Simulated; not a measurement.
Level of theory: DFT PBE, scalar-relativistic, plane waves, PAW. Settings: cutoff 420 eV, Γ-centred meshes spaced at most about 0.3 Å⁻¹, and about 0.25 Å⁻¹ or finer for metals (2π included), Gaussian smearing. No spin polarisation.

All energies are static (0 K, no zero-point motion).

Task: Order these relaxed structures of TiMo by energy, lowest first, with the energy over the lowest of them.
A.

```
Ti Mo
1.0
     5.36807    0.00000    0.00000
     0.00000    4.76540    0.00000
     0.00000    0.00000    5.07342
Ti Mo
4 4
Direct
  0.11010 0.25000 0.12740
  0.38990 0.75000 0.62740
  0.61010 0.25000 0.37260
  0.88990 0.75000 0.87260
  0.12144 0.25000 0.62306
  0.37856 0.75000 0.12306
  0.62144 0.25000 0.87694
  0.87856 0.75000 0.37694
```

B.

```
Ti Mo
1.0
     5.50226    0.00000    0.00000
    -2.75113    4.76510    0.00000
     0.00000    0.00000    4.17292
Ti Mo
3 3
Cartesian
  2.7511 0.0000 0.0000
  1.3756 2.3826 0.0000
  -1.3756 2.3826 0.0000
  0.0000 0.0000 0.0000
  0.0000 3.1767 2.0865
  2.7511 1.5884 2.0865
```

Result: A (0 meV/atom), B (689 meV/atom). Forms: A Pnma; B CoSn type, P6/mmm. Counting all near atoms (those within 1.25 times the shortest distance at each site; a plus sign parts nearer from farther groups; a slash parts the counts of unlike sites): A has Ti 12, Mo 12; B has Ti 10, Mo 6/6+3. Both come from invented guesses. The lowest form computed isn't among them: it has Ti and Mo ordered on bcc sites, space group Cmmm (No. 65), 16.0 Å³/atom, is reached from a Materials Project cell and lies 152 meV/atom below the best shown. Even the lowest of the cells shown lies +0.07 eV/atom against the elements.

Cells relaxed within their symmetry can be saddle points. Some candidate types were left out of the draw beforehand, so a known form may be missing.
